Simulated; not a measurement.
# TiPt: pressure up to the limit of the methods

An exercise on one series of results from a longer session: the logs are not shown, and one member is left open.

Computed with an electronic-structure code (DFT, PBE, PAW with the program's default frozen-core files, scalar-relativistic, unless a step's input says otherwise).

1 further run of the same task is left out (for a known fault of the program).

### The starting structure

It takes space group Pm-3m (No. 221, cubic). Conventional cell: a = 3.179 Å, b = 3.179 Å, c = 3.179 Å, α = 90.00°, β = 90.00°, γ = 90.00°. Around Ti (site symmetry m-3m) lie 8 Pt at 2.75 Å. Pt (site symmetry m-3m) has 8 Ti at 2.75 Å as nearest neighbours.

As a file:

```cif
data_structure
_symmetry_space_group_name_H-M 'Pm-3m'
_symmetry_Int_Tables_number 221
_cell_length_a 3.1793
_cell_length_b 3.1793
_cell_length_c 3.1793
_cell_angle_alpha 90.000
_cell_angle_beta 90.000
_cell_angle_gamma 90.000
_cell_volume 32.14
loop_
_atom_site_label
_atom_site_type_symbol
_atom_site_symmetry_multiplicity
_atom_site_Wyckoff_symbol
_atom_site_fract_x
_atom_site_fract_y
_atom_site_fract_z
_atom_site_occupancy
Ti1 Ti 1 b 0.50000 0.50000 0.50000 1
Pt1 Pt 1 a 0.00000 0.00000 0.00000 1
```

The file gives the conventional cell by its symmetry; the runs use the cell typed in the input.

Whether this phase is the stable one at these pressures isn't tested.

Atoms are numbered in the order of the input: Ti1, Pt2.

Set-up of the first run:

input.yaml reads:

```yaml
crystal:
  lattice:
    - [3.179305, 0.0, 0.0]
    - [0.0, 3.179305, 0.0]
    - [0.0, 0.0, 3.179305]
  atoms:
    - { symbol: Ti, position: [0.5, 0.5, 0.5] }
    - { symbol: Pt, position: [0.0, 0.0, 0.0] }
kpoints:
  mp_grid: { grid: [11, 11, 11] }
scf:
  occupations: { method: fermi_dirac, width: 0.05 }
hamiltonian:
  xc: pbe
  pseudopotentials: { kind: paw }
output:
  forces: true
  stress: true
relax:
  f_tol: 0.01
  max_steps: 30
```

Command:

```console
$ dft run input.yaml --threads 1 --pin off --max-ram 2048MiB --backend cpu --events-out ev --progress --plain --runs-dir out
```

Steps of the session up to this table: Atoms relaxed at the given volume, PAW; Volume scaled by 1, PAW; Atoms relaxed at 0.75 of the volume, PAW; Volume scaled by 0.75, PAW; Atoms relaxed at 0.7 of the volume, PAW; Volume scaled by 0.7, PAW; Atoms relaxed at 0.5 of the volume, PAW; Volume scaled by 0.5, PAW.

One table of the session follows, with a row left open; its other results are not shown here.

| method | volume over the first | volume (Å³/atom) | pressure (GPa) |
| --- | --- | --- | --- |
| PAW | 1 | ? | ? |
| PAW | 0.75 | 12.051 | 99.73 |
| PAW | 0.7 | 11.248 | 142.98 |
| PAW | 0.5 | 8.034 | 550.96 |

Estimate the missing values for PAW, 1.

The run gave: volume (Å³/atom): 16.068; pressure (GPa): -0.01. In the column «volume (Å³/atom)» it is the highest.

To keep in mind: Warnings in the runs' records: stress scf threshold loose.

Timing: 8 timed runs behind this (inputs of 2 atoms) took 0.79 to 1.3 s of wall time each (median 1.1 s), on one thread of AMD EPYC 9R45 (Zen 5). The hosts were shared, and the program was a development build.
